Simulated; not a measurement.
Mg2Ge:

```
Ge Mg
1.0
     0.00000    3.18900    3.18900
     3.18900    0.00000    3.18900
     3.18900    3.18900    0.00000
Ge Mg
1 2
Direct
  0.00000 0.00000 0.00000
  0.75000 0.75000 0.75000
  0.25000 0.25000 0.25000
```

Base run:

- Program: an electronic-structure code
- Functional: r2SCAN
- Potentials or basis: all-electron LAPW, scalar-relativistic
- Cutoff: 178 eV (chosen from the basis error)
- Basis error allowed: 0.002 eV/atom
- k mesh: 7 × 7 × 7
- Occupations: fermi-dirac, width 0.05 eV
- Spin: no spin polarisation

Its results: band gap on the k mesh 0.58 eV, indirect (least direct gap 1.64 eV); pressure -0.3 GPa.

Q: The run is repeated on the same cell with these changes: functional from r2SCAN to LDA. What comes out?

A: Band gap on the k mesh 0.27 eV, indirect (least direct gap 0.91 eV); pressure -2.2 GPa.

r2SCAN gives the wider gap, since meta-GGAs in the generalised Kohn-Sham scheme recover part of the derivative discontinuity.

Caveats: the mesh misses the band edges, which the band path finds closer together.

Wall time of the runs with 3 atoms in the input: LDA band structure, 5.8 s; r2SCAN band structure, 6.1 s. They ran on 2 threads of AMD EPYC 7R43 (Zen 3). The times give a sense of scale, and aren't a controlled comparison. The hosts were shared, so the times are rough. The program was a development build.
